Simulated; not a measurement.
# SrN2: a trial structure relaxed

Where does SrN2 go from the start given, structure listed in a database for this formula (I4/mmm, No. 139)?

Method: DFT PBE, scalar-relativistic, plane waves, PAW.

1 further run of the same task is left out (set aside as unsound or not needed).

### Step 1. The system as given

Symmetry: I4/mmm, No. 139, tetragonal system. Conventional cell: a = 3.811 Å, b = 3.811 Å, c = 6.290 Å, α = 90.00°, β = 90.00°, γ = 90.00°. Sr (site symmetry 4/mmm) is surrounded by 10 N at 2.52 to 2.77 Å. N (site symmetry 4mm) is surrounded by 1 N at 1.25 Å.

Coordinates:

```cif
data_structure
_symmetry_space_group_name_H-M 'P 1'
_symmetry_Int_Tables_number 1
_cell_length_a 4.1416
_cell_length_b 4.1416
_cell_length_c 4.1416
_cell_angle_alpha 125.215
_cell_angle_beta 125.215
_cell_angle_gamma 81.183
_cell_volume 45.68
loop_
_atom_site_label
_atom_site_type_symbol
_atom_site_fract_x
_atom_site_fract_y
_atom_site_fract_z
_atom_site_occupancy
Sr1 Sr 0.00000 0.00000 0.00000 1
N1 N 0.59929 0.59929 0.00000 1
N2 N 0.40071 0.40071 0.00000 1
```

### Step 2. Quick check of gap, pressure and forces

input.yaml

```yaml
crystal:
  lattice:
    - [-1.9055202593, 1.9055202593, 3.1450337593]
    - [1.9055202593, -1.9055202593, 3.1450337593]
    - [1.9055202593, 1.9055202593, -3.1450337593]
  atoms:
    - { symbol: Sr, position: [0.0, 0.0, 0.0] }
    - { symbol: "N", position: [0.59929214, 0.59929214, 0.0] }
    - { symbol: "N", position: [0.40070786, 0.40070786, 0.0] }
basis:
  ecutwfc: 420
kpoints:
  mp_grid: { grid: [6, 6, 6] }
hamiltonian:
  xc: pbe
scf:
  occupations: { method: gaussian, width: 0.1 }
  lower_state_search: "off"
output:
  forces: true
  stress: true
  eigenvalues: true
```

Started as:

```sh
dft run input.yaml --threads 1 --pin off --max-ram 2560MiB --backend cpu --events-out ev --progress --plain --runs-dir out
```

Log:

```text
[... 31 lines left out ...]
SCF 1 converged in 6 iterations: F = -4313.682650 eV  dr2 = 2.77e-8
SCF converged after 6 iterations
Free energy (F): -4313.682650 eV
Harris-Foulkes:  -4313.682650 eV  (|F-HF|=1.71e-8)
Internal energy: -4313.674027 eV  (E = F + TS)
E sigma→0 (E₀):  -4313.678338 eV
Entropy (-TS):   -0.008624 eV (-2.875 meV/atom)
Fermi energy:    9.717873 eV
--- Per-component energies (eV) ---
  E_band       = -88.347514
  E_kinetic    = 505.745934
  E_local      = -1030.647018  (includes V_loc(G=0)·N_el)
  E_nonlocal   = 294.296894
  E_hartree    = 267.302063
  E_xc         = -293.126235
  E_vxc        = -314.211444  (∫ρ·V_xc dr)
  E_paw        = -2948.569129  (= ΣΔE_a)
  E_vpaw       = -78.134965  (= ΣTr[D̂ρ^β])
  E_aug_tail   = 0.000196  (compensation charges beyond the density's cutoff)
  E_ewald      = -1108.676732
  E_smearing   = -0.008624  (= −TS)
  E_closure    = -0.000000  (closes the sum)
  Σ components = -4313.682650   (vs F -4313.682650, Δ=0.00e0)
--- Forces (eV/Å), atoms counted from 1 ---
  atom   1  Sr     0.00000000     0.00000000     0.00000000
  atom   2  N      0.00000000    -0.00000000     0.06029584
  atom   3  N      0.00000000    -0.00000000    -0.06029584
  max |Σ_I F_I| component: 2.08e-17 eV/Å
--- Stress (GPa, compression-positive) ---
        1.296450      -0.000000       0.000000
       -0.000000       1.296450       0.000000
        0.000000       0.000000       0.552245
  P = ⅓ Tr σ = 1.0484 GPa (10.484 kbar)
--- Band table (eV; the first three rows and the last of 30) ---
  k-point 0: bands = ["-25.6855", "-12.1841", "-7.6730", "-7.6730", "-7.5208", "-0.4278", "2.1096", "3.4552", "3.4552", "8.6564", "8.6564", "11.8205", "12.0795", "14.4349"]
  k-point 1: bands = ["-25.6651", "-12.2610", "-7.7519", "-7.5784", "-7.5719", "-0.4880", "2.1242", "3.0275", "3.4015", "8.1611", "9.4012", "12.8425", "13.0060", "15.4665"]
  k-point 2: bands = ["-25.6262", "-12.2483", "-7.9079", "-7.8395", "-7.6811", "-0.5200", "2.4151", "3.0260", "3.3747", "7.3621", "10.5047", "14.2384", "15.2604", "15.3658"]
  k-point 29: bands = ["-25.6412", "-12.1307", "-8.1869", "-7.7977", "-7.7977", "-0.6585", "3.2289", "3.2289", "3.6882", "10.2702", "10.8977", "10.8977", "13.5314", "15.2494"]
```

It took 1 s on 1 thread of AMD EPYC 7R13 (Zen 3), shared host; peak memory 0.35 GiB.

The probe gives pressure 1.0 GPa, largest force 0.06 eV/Å, gap on this mesh none (metal). By this gap the next run takes a mesh of 18×18×18.

### Step 3. Relaxing cell and atoms

Edit input.yaml of step 2 so:

```diff
@@ -12,3 +12,3 @@
 kpoints:
-  mp_grid: { grid: [6, 6, 6] }
+  mp_grid: { grid: [18, 18, 18] }
 hamiltonian:
@@ -17,3 +17,2 @@
   occupations: { method: gaussian, width: 0.1 }
-  lower_state_search: "off"
 output:
@@ -22 +21,6 @@
   eigenvalues: true
+relax:
+  adjacent_minimum: "off"
+  f_tol: 0.01
+  max_steps: 80
+  cell: { stress_tol: 0.05 }
```

Started as:

```sh
dft run input.yaml --threads 1 --pin off --max-ram 2560MiB --backend cpu --events-out ev --progress --plain --runs-dir out
```

Log:

```text
Warning: RAYON_NUM_THREADS=1 ignored (pool sized by the plan → 1); use --threads N
Engine: dft, x86_64-unknown-linux-gnu
Pseudopotentials: kind: paw
Pseudopotential: Sr, paw, valence charge 10, recommended cutoff 420 eV (normal), Sr.paw
Pseudopotential: N, paw, valence charge 5, recommended cutoff 420 eV (normal), N.paw
Functional definition: PBE
  parameter kappa = 0.804
  parameter beta = 0.06672455060314922
  exchange = pbe_x(kappa = kappa, mu = beta*pi^2/3)
  correlation = pbe_c(beta = beta)
Crystal: 3 atoms, lattice volume = 45.679 Å³
Basis set: ecut = 420 eV, 895 PW (Γ), exchange–correlation on 60×60×60 points (8 copies of the dense FFT grid, shifted against one another)
Bands: 14, of which v1, the nominal top of the filled ones, is band 10 counted from 1 (9 counted from 0)
Symmetry: 16 space group operations
Space group: I4/mmm (ITA 139), of the structure as read, at distance tolerance 3.6e-5 Å
k-points: 480 of 5832
Non-local potential: Sr, projectors of the file, l = 0: 3, l = 1: 2, l = 2: 2
Non-local potential: N, projectors of the file, l = 0: 2, l = 1: 2, l = 2: 1
PAW form: soft (Blöchl's): semilocal exchange-correlation on the pseudo side does not see the compensation charge
PAW one-centre angular grid: Sr, 110 points (default); XC on 64 Gauss nodes
PAW one-centre angular grid: N, 110 points (default); XC on 64 Gauss nodes
Initial density: superposition of atomic densities (neutral atoms: chi_scale 0, normalization atom), corrected by the library's trained network
Initial wavefunctions: pseudopotential atomic-orbital guess
Functional: x = pbe(κ = 0.804, μ = 0.2195149727645171), c = pbe(β = 0.06672455060314922)
SCF iter   1: F=—  HF=-4313.669163 eV  |F-HF|=—  |Δ(HF+E_count)|=         —  Δρ=1.67e-3  dr2=4.62e-4  ethr=1.77e-3  ⟨swp⟩=6.3  Hψ=46462  notcnv=0
preconditioner: auto → Kerker (q_TF=auto, 2.377 Å⁻¹)  [metal: Δε(μ)=0.008 eV  Ē_g=15.323 eV  σ=0.100 eV  W_gap=0.05  n_scr=14 (ndim 8)  ℏωp=23.3 eV  f_vac=0.000  D(μ)=1.46/eV (n_scr^D=14)]
SCF iter   2: F=—  HF=-4313.672168 eV  |F-HF|=—  |Δ(HF+E_count)|=   3.01e-3  Δρ=1.10e-3  dr2=3.84e-4  ethr=2.31e-6  ⟨swp⟩=3.2  Hψ=17202  notcnv=0
SCF iter   3: F=—  HF=-4313.672750 eV  |F-HF|=—  |Δ(HF+E_count)|=   5.83e-4  Δρ=4.01e-4  dr2=4.82e-5  ethr=1.92e-6  ⟨swp⟩=2.1  Hψ=9324  notcnv=0
SCF iter   4: F=—  HF=-4313.672798 eV  |F-HF|=—  |Δ(HF+E_count)|=   4.78e-5  Δρ=1.53e-4  dr2=8.61e-6  ethr=2.41e-7  ⟨swp⟩=2.5  Hψ=10559  notcnv=0
SCF iter   5: F=—  HF=-4313.672804 eV  |F-HF|=—  |Δ(HF+E_count)|=   5.39e-6  Δρ=2.61e-5  dr2=3.24e-7  ethr=4.31e-8  ⟨swp⟩=2.9  Hψ=11137  notcnv=0
SCF iter   6: F=-4313.672804 eV  HF=-4313.672804 eV  |F-HF|=1.62e-8  |Δ(HF+E_count)|=   1.79e-7  Δρ=5.68e-6  dr2=1.82e-8  ethr=5.00e-10  ⟨swp⟩=6.8  Hψ=35554  notcnv=0
SCF 1 converged in 6 iterations: F = -4313.672804 eV  dr2 = 1.82e-8
relax step   1: F+E_penalty+E_count = -4313.67280386 eV  Δ(F+E_penalty+E_count) = +0.000e0 eV  max|allowed force component| = 8.175e-2 eV/Å  Δτ_max = 0.0000 Å  P = +1.128 GPa  Ω = 45.679 Å³  (6 SCF iters, dr2 threshold 1.00e-7 eV, accepted)
Crystal: 3 atoms, lattice volume = 47.085 Å³
Basis set: ecut = 420 eV, 935 PW (Γ), exchange–correlation on 60×60×60 points (8 copies of the dense FFT grid, shifted against one another)
Initial density: handed on by an earlier stage of this run
Initial wavefunctions: those handed on with the density
iter 1 solved again at ethr=3.32e-6 eV; its pass at ethr=3.10e-3 eV (dr2=6.64e-4 eV) is discarded
SCF iter   1: F=—  HF=-4313.670545 eV  |F-HF|=—  |Δ(HF+E_count)|=         —  Δρ=1.19e-3  dr2=6.25e-4  ethr=3.32e-6  ⟨swp⟩=2.8  Hψ=54532  notcnv=0
preconditioner: auto → Kerker (q_TF=auto, 2.365 Å⁻¹)  [metal: Δε(μ)=0.012 eV  Ē_g=15.218 eV  σ=0.100 eV  W_gap=0.07  n_scr=14 (ndim 8)  ℏωp=23.0 eV  f_vac=0.000  D(μ)=1.49/eV (n_scr^D=14)]
SCF iter   2: F=—  HF=-4313.670529 eV  |F-HF|=—  |Δ(HF+E_count)|=   1.57e-5  Δρ=6.84e-4  dr2=2.41e-4  ethr=3.12e-6  ⟨swp⟩=1.4  Hψ=7662  notcnv=0
SCF iter   3: F=—  HF=-4313.670562 eV  |F-HF|=—  |Δ(HF+E_count)|=   3.27e-5  Δρ=2.08e-4  dr2=2.93e-5  ethr=1.21e-6  ⟨swp⟩=2.6  Hψ=11756  notcnv=0
SCF iter   4: F=—  HF=-4313.670566 eV  |F-HF|=—  |Δ(HF+E_count)|=   3.69e-6  Δρ=5.75e-5  dr2=1.57e-6  ethr=1.46e-7  ⟨swp⟩=2.2  Hψ=11019  notcnv=0
SCF iter   5: F=-4313.670567 eV  HF=-4313.670567 eV  |F-HF|=9.67e-8  |Δ(HF+E_count)|=   9.92e-7  Δρ=1.28e-5  dr2=8.66e-8  ethr=1.50e-9  ⟨swp⟩=7.0  Hψ=37718  notcnv=0
SCF 2 converged in 5 iterations: F = -4313.670567 eV  dr2 = 8.66e-8
relax step   2: F+E_penalty+E_count = -4313.67056660 eV  Δ(F+E_penalty+E_count) = +2.237e-3 eV  max|allowed force component| = 4.906e-3 eV/Å  Δτ_max = 0.0005 Å  P = -0.930 GPa  Ω = 47.085 Å³  energy of the carried Pulay correction = -3.318e-3 eV  (5 SCF iters, dr2 threshold 3.00e-7 eV, accepted)
Crystal: 3 atoms, lattice volume = 46.448 Å³
iter 1 solved again at ethr=8.97e-7 eV; its pass at ethr=3.10e-3 eV (dr2=1.79e-4 eV) is discarded
SCF iter   1: F=—  HF=-4313.674146 eV  |F-HF|=—  |Δ(HF+E_count)|=         —  Δρ=4.72e-4  dr2=9.13e-5  ethr=8.97e-7  ⟨swp⟩=3.2  Hψ=51422  notcnv=0
preconditioner: auto → Kerker (q_TF=auto, 2.371 Å⁻¹)  [metal: Δε(μ)=0.008 eV  Ē_g=15.266 eV  σ=0.100 eV  W_gap=0.04  n_scr=14 (ndim 8)  ℏωp=23.1 eV  f_vac=0.000  D(μ)=1.48/eV (n_scr^D=14)]
SCF iter   2: F=—  HF=-4313.674161 eV  |F-HF|=—  |Δ(HF+E_count)|=   1.51e-5  Δρ=2.91e-4  dr2=4.14e-5  ethr=4.56e-7  ⟨swp⟩=1.0  Hψ=6720  notcnv=0
SCF iter   3: F=—  HF=-4313.674167 eV  |F-HF|=—  |Δ(HF+E_count)|=   5.24e-6  Δρ=6.87e-5  dr2=2.79e-6  ethr=2.07e-7  ⟨swp⟩=2.4  Hψ=11389  notcnv=0
SCF iter   4: F=-4313.674168 eV  HF=-4313.674167 eV  |F-HF|=1.64e-7  |Δ(HF+E_count)|=   7.51e-7  Δρ=2.49e-5  dr2=2.59e-7  ethr=1.50e-9  ⟨swp⟩=4.7  Hψ=37000  notcnv=0
SCF 3 converged in 4 iterations: F = -4313.674168 eV  dr2 = 2.59e-7
relax step   3: F+E_penalty+E_count = -4313.67416760 eV  Δ(F+E_penalty+E_count) = -3.601e-3 eV  max|allowed force component| = 1.423e-2 eV/Å  Δτ_max = 0.0008 Å  P = -0.041 GPa  Ω = 46.448 Å³  energy of the carried Pulay correction = -1.828e-3 eV  (4 SCF iters, dr2 threshold 3.00e-7 eV, accepted)
Crystal: 3 atoms, lattice volume = 46.416 Å³
iter 1 solved again at ethr=5.18e-9 eV; its pass at ethr=3.10e-3 eV (dr2=1.04e-6 eV) is discarded
SCF iter   1: F=—  HF=-4313.674239 eV  |F-HF|=—  |Δ(HF+E_count)|=         —  Δρ=5.18e-5  dr2=1.19e-6  ethr=5.18e-9  ⟨swp⟩=2.3  Hψ=46185  notcnv=0
preconditioner: auto → Kerker (q_TF=auto, 2.371 Å⁻¹)  [metal: Δε(μ)=0.008 eV  Ē_g=15.267 eV  σ=0.100 eV  W_gap=0.04  n_scr=14 (ndim 8)  ℏωp=23.1 eV  f_vac=0.000  D(μ)=1.48/eV (n_scr^D=14)]
SCF iter   2: F=—  HF=-4313.674250 eV  |F-HF|=—  |Δ(HF+E_count)|=   1.16e-5  Δρ=2.92e-5  dr2=4.69e-7  ethr=5.18e-9  ⟨swp⟩=2.5  Hψ=9199  notcnv=0
SCF iter   3: F=—  HF=-4313.674250 eV  |F-HF|=—  |Δ(HF+E_count)|=   1.38e-7  Δρ=1.06e-5  dr2=6.92e-8  ethr=2.34e-9  ⟨swp⟩=2.6  Hψ=10583  notcnv=0
SCF iter   4: F=-4313.674250 eV  HF=-4313.674250 eV  |F-HF|=1.67e-9  |Δ(HF+E_count)|=   4.54e-8  Δρ=2.28e-6  dr2=2.86e-9  ethr=6.33e-11  ⟨swp⟩=3.4  Hψ=29772  notcnv=0
SCF 4 converged in 4 iterations: F = -4313.674250 eV  dr2 = 2.86e-9
relax step   4: F+E_penalty+E_count = -4313.67425033 eV  Δ(F+E_penalty+E_count) = -8.272e-5 eV  max|allowed force component| = 5.025e-3 eV/Å  Δτ_max = 0.0002 Å  P = +0.001 GPa  Ω = 46.416 Å³  energy of the carried Pulay correction = -1.753e-3 eV  (4 SCF iters, dr2 threshold 1.27e-8 eV, accepted)
Initial wavefunctions: pseudopotential atomic-orbital guess (no wavefunctions were taken with the density)
iter 1 solved again at ethr=1.26e-6 eV; its pass at ethr=3.10e-3 eV (dr2=2.53e-4 eV) is discarded
SCF iter   1: F=—  HF=-4313.676268 eV  |F-HF|=—  |Δ(HF+E_count)|=         —  Δρ=8.95e-5  dr2=5.73e-7  ethr=1.26e-6  ⟨swp⟩=3.2  Hψ=64558  notcnv=0
eigensolver tolerance schedule: the retry pair's looser diagonalisation over-reported the residual by 439.38 of it (diagonalisation noise at 0.22 of the residual, at the tolerance the schedule requests for it); recorded, not acted on — ethr = c·dr2/N_el stays at c = 1.0e-1
SCF iter   2: F=—  HF=-4313.676282 eV  |F-HF|=—  |Δ(HF+E_count)|=   1.44e-5  Δρ=4.54e-5  dr2=1.13e-7  ethr=2.87e-9  ⟨swp⟩=2.8  Hψ=12421  notcnv=0
SCF iter   3: F=—  HF=-4313.676283 eV  |F-HF|=—  |Δ(HF+E_count)|=   9.36e-7  Δρ=8.52e-6  dr2=5.85e-9  ethr=5.63e-10  ⟨swp⟩=2.0  Hψ=11057  notcnv=0
SCF iter   4: F=—  HF=-4313.676283 eV  |F-HF|=—  |Δ(HF+E_count)|=   2.88e-8  Δρ=5.66e-7  dr2=1.16e-10  ethr=2.93e-11  ⟨swp⟩=2.0  Hψ=11069  notcnv=0
SCF iter   5: F=-4313.676283 eV  HF=-4313.676283 eV  |F-HF|=2.27e-11  |Δ(HF+E_count)|=  1.53e-10  Δρ=1.99e-7  dr2=2.32e-11  ethr=1.00e-12  ⟨swp⟩=8.0  Hψ=41552  notcnv=0
SCF 5 converged in 5 iterations: F = -4313.676283 eV  dr2 = 2.32e-11
relax step   5: F+E_penalty+E_count = -4313.67628304 eV  Δ(F+E_penalty+E_count) = -2.033e-3 eV  max|allowed force component| = 4.552e-3 eV/Å  Δτ_max = 0.0000 Å  P = +0.068 GPa  Ω = 46.416 Å³  stress off target by 1.09e-1 GPa  SCF on the basis re-selected at this cell (its energy is not comparable with the rows above)  (5 SCF iters)
basis re-selected at this cell: Δ(F+E_penalty+E_count) = -2.033e-3 eV, ΔP = +0.067 GPa vs the last step (what re-selecting the basis moved, of the pressure what is left beyond the Pulay correction that the steps carried, after the strain that the cell walked since its last selection, with what the two solves' SCF thresholds leave and, on support functions, any second-order correction that the steps lacked; it is no measure of the basis error at this ecutwfc). This SCF's stress stands 1.09e-1 GPa from its target on what of the cell is left free (relax.cell.stress_tol is 5.00e-2 GPa) and its largest allowed force component is 4.55e-3 eV/Å (relax.f_tol is 1.00e-2 eV/Å): not within both, so this SCF does not close the relaxation
Crystal: 3 atoms, lattice volume = 46.468 Å³
iter 1 solved again at ethr=1.90e-8 eV; its pass at ethr=3.10e-3 eV (dr2=3.80e-6 eV) is discarded
SCF iter   1: F=—  HF=-4313.676161 eV  |F-HF|=—  |Δ(HF+E_count)|=         —  Δρ=8.24e-5  dr2=3.24e-6  ethr=1.90e-8  ⟨swp⟩=3.3  Hψ=50304  notcnv=0
preconditioner: auto → Kerker (q_TF=auto, 2.371 Å⁻¹)  [metal: Δε(μ)=0.014 eV  Ē_g=15.263 eV  σ=0.100 eV  W_gap=0.08  n_scr=14 (ndim 8)  ℏωp=23.1 eV  f_vac=0.000  D(μ)=1.48/eV (n_scr^D=14)]
SCF iter   2: F=—  HF=-4313.676172 eV  |F-HF|=—  |Δ(HF+E_count)|=   1.11e-5  Δρ=4.51e-5  dr2=1.20e-6  ethr=1.62e-8  ⟨swp⟩=1.7  Hψ=8051  notcnv=0
SCF iter   3: F=—  HF=-4313.676171 eV  |F-HF|=—  |Δ(HF+E_count)|=   2.66e-7  Δρ=1.22e-5  dr2=1.11e-7  ethr=6.00e-9  ⟨swp⟩=2.8  Hψ=11777  notcnv=0
SCF iter   4: F=-4313.676171 eV  HF=-4313.676171 eV  |F-HF|=4.05e-9  |Δ(HF+E_count)|=   1.26e-8  Δρ=4.17e-6  dr2=7.68e-9  ethr=1.49e-10  ⟨swp⟩=5.1  Hψ=27364  notcnv=0
SCF 6 converged in 4 iterations: F = -4313.676171 eV  dr2 = 7.68e-9
relax step   6: F+E_penalty+E_count = -4313.67617135 eV  Δ(F+E_penalty+E_count) = +1.117e-4 eV  max|allowed force component| = 3.751e-3 eV/Å  Δτ_max = 0.0001 Å  P = +0.013 GPa  Ω = 46.468 Å³  energy of the carried Pulay correction = -1.350e-4 eV  (4 SCF iters, dr2 threshold 2.97e-8 eV, accepted)
iter 1 solved again at ethr=1.21e-6 eV; its pass at ethr=3.10e-3 eV (dr2=2.42e-4 eV) is discarded
SCF iter   1: F=—  HF=-4313.676292 eV  |F-HF|=—  |Δ(HF+E_count)|=         —  Δρ=7.95e-6  dr2=9.18e-9  ethr=1.21e-6  ⟨swp⟩=3.3  Hψ=64669  notcnv=0
eigensolver tolerance schedule: the retry pair's looser diagonalisation over-reported the residual by 26393.69 of it (diagonalisation noise at an unbounded share of the residual, at the tolerance the schedule requests for it); recorded, not acted on — ethr = c·dr2/N_el stays at c = 1.0e-1
SCF iter   2: F=—  HF=-4313.676303 eV  |F-HF|=—  |Δ(HF+E_count)|=   1.11e-5  Δρ=4.49e-6  dr2=5.56e-9  ethr=4.59e-11  ⟨swp⟩=4.0  Hψ=17981  notcnv=0
SCF iter   3: F=—  HF=-4313.676303 eV  |F-HF|=—  |Δ(HF+E_count)|=   4.90e-9  Δρ=1.76e-6  dr2=1.83e-9  ethr=2.78e-11  ⟨swp⟩=2.3  Hψ=9837  notcnv=0
SCF iter   4: F=—  HF=-4313.676303 eV  |F-HF|=—  |Δ(HF+E_count)|=  8.91e-10  Δρ=7.69e-7  dr2=2.66e-10  ethr=9.14e-12  ⟨swp⟩=2.3  Hψ=9512  notcnv=0
SCF iter   5: F=-4313.676303 eV  HF=-4313.676303 eV  |F-HF|=9.09e-13  |Δ(HF+E_count)|=  9.64e-11  Δρ=2.78e-7  dr2=2.36e-11  ethr=1.00e-12  ⟨swp⟩=6.1  Hψ=40160  notcnv=0
SCF 7 converged in 5 iterations: F = -4313.676303 eV  dr2 = 2.36e-11
relax step   7: F+E_penalty+E_count = -4313.67630266 eV  Δ(F+E_penalty+E_count) = -1.313e-4 eV  max|allowed force component| = 3.740e-3 eV/Å  Δτ_max = 0.0000 Å  P = +0.015 GPa  Ω = 46.468 Å³  stress off target by 2.64e-2 GPa  SCF on the basis re-selected at this cell (its energy is not comparable with the rows above)  (5 SCF iters)
basis re-selected at this cell: Δ(F+E_penalty+E_count) = -1.313e-4 eV, ΔP = +0.002 GPa vs the last step (what re-selecting the basis moved, of the pressure what is left beyond the Pulay correction that the steps carried, after the strain that the cell walked since its last selection, with what the two solves' SCF thresholds leave and, on support functions, any second-order correction that the steps lacked; it is no measure of the basis error at this ecutwfc). This SCF's stress stands 2.64e-2 GPa from its target on what of the cell is left free (relax.cell.stress_tol is 5.00e-2 GPa) and its largest allowed force component is 3.74e-3 eV/Å (relax.f_tol is 1.00e-2 eV/Å): within both
SCF converged after 5 iterations
Free energy (F): -4313.676303 eV
Harris-Foulkes:  -4313.676303 eV  (|F-HF|=9.09e-13)
Internal energy: -4313.668908 eV  (E = F + TS)
E sigma→0 (E₀):  -4313.672605 eV
Entropy (-TS):   -0.007394 eV (-2.465 meV/atom)
Fermi energy:    9.474654 eV
--- Per-component energies (eV) ---
  E_band       = -92.059725
  E_kinetic    = 505.145471
  E_local      = -1041.145650  (includes V_loc(G=0)·N_el)
  E_nonlocal   = 294.217735
  E_hartree    = 270.872809
  E_xc         = -292.921645
  E_vxc        = -313.930182  (∫ρ·V_xc dr)
  E_paw        = -2948.530482  (= ΣΔE_a)
  E_vpaw       = -78.092971  (= ΣTr[D̂ρ^β])
  E_aug_tail   = 0.000196  (compensation charges beyond the density's cutoff)
  E_ewald      = -1101.307341
  E_smearing   = -0.007394  (= −TS)
  E_closure    = -0.000000  (closes the sum)
  Σ components = -4313.676303   (vs F -4313.676303, Δ=0.00e0)
--- Forces (eV/Å), atoms counted from 1 ---
  atom   1  Sr     0.00000000     0.00000000     0.00000000
  atom   2  N     -0.00000000     0.00000000     0.00374007
  atom   3  N      0.00000000    -0.00000000    -0.00374007
  max |Σ_I F_I| component: 4.34e-19 eV/Å
--- Stress (GPa, compression-positive) ---
        0.009106      -0.000000       0.000000
       -0.000000       0.009106      -0.000000
       -0.000000       0.000000       0.026397
  P = ⅓ Tr σ = 0.0149 GPa (0.149 kbar)
--- Band table (eV; the first three rows and the last of 480) ---
  k-point 0: bands = ["-25.9181", "-12.3213", "-7.9071", "-7.9071", "-7.7620", "-0.5940", "1.9649", "3.2800", "3.2800", "8.4921", "8.4921", "11.6744", "11.7556", "14.1663"]
  k-point 1: bands = ["-25.9159", "-12.3325", "-7.9158", "-7.8900", "-7.7679", "-0.6026", "1.9685", "3.2048", "3.2716", "8.4292", "8.5816", "11.7899", "11.8927", "14.2826"]
  k-point 2: bands = ["-25.9095", "-12.3600", "-7.9407", "-7.8517", "-7.7850", "-0.6245", "1.9756", "3.0334", "3.2508", "8.2567", "8.8380", "12.1271", "12.2391", "14.6275"]
  k-point 479: bands = ["-25.8764", "-12.2678", "-8.3895", "-8.0278", "-8.0278", "-0.8367", "3.0493", "3.0493", "3.4926", "10.1025", "10.7244", "10.7244", "13.2313", "14.9955"]
--- Relaxed structure (5 steps of the walk, 5 accepted, 2 SCFs on fresh bases) ---
  F+E_penalty+E_count = -4313.67630266 eV   max|allowed force component| = 3.740e-3 eV/Å   (the final SCF, on the basis selected at the relaxed cell)
  cell:  # Å, volume = 46.4682 Å³
    - [-1.9222587998644, 1.9222587998644, 3.143924321409773]
    - [1.9222587998644, -1.9222587998644, 3.143924321409773]
    - [1.9222587998644, 1.9222587998644, -3.143924321409773]
  atoms:
    - { symbol: Sr, position: [7.181972274008928e-21, 7.18197227400914e-21, 2.1016994531628168e-34] }
    - { symbol: N, position: [0.5993853213740671, 0.5993853213740671, -1.0217758761286798e-34] }
    - { symbol: N, position: [0.4006146786259328, 0.4006146786259328, -1.0248305702203427e-34] }
```

Run time: 87 s. Hardware: 1 thread of AMD EPYC 7R13 (Zen 3), shared host; peak memory 0.62 GiB.

Step by step:

```
step  E - E(step 1) (eV/cell)  largest force component (eV/Å)  pressure (GPa)  volume (Å³)
   1                   0.0000                          0.0818            1.13        45.68
   2                   0.0022                          0.0049           -0.93        47.08
   3                  -0.0014                          0.0142           -0.04        46.45
   4                  -0.0014                          0.0050            0.00        46.42
   5                  -0.0035                          0.0046            0.07        46.42
   6                  -0.0034                          0.0038            0.01        46.47
   7                  -0.0035                          0.0037            0.01        46.47
```

Step 1 is the start. Steps 5, 7 each repeat the geometry before them on a plane-wave basis chosen anew, so the energy can jump there without any move. The walk judges its steps with a correction for the finite basis (Pulay term) that this column leaves out, so accepted steps can climb here and lower ones be refused.

Lengths and angles in the start's conventional setting:

|  | before | after | change |
| --- | --- | --- | --- |
| a (Å) | 3.811 | 3.845 | +0.9 % |
| b (Å) | 3.811 | 3.845 | +0.9 % |
| c (Å) | 6.290 | 6.288 | 0.0 % |
| volume (Å³/atom) | 15.23 | 15.49 | +1.7 % |
| shortest distance (Å) | 1.249 | 1.250 | +0.1 % |
| space group (0.01 Å) | I4/mmm | I4/mmm | same |

The run keeps the 16 symmetry operations of the start, so it could not have lowered the symmetry.

[end of part 1 of 2]
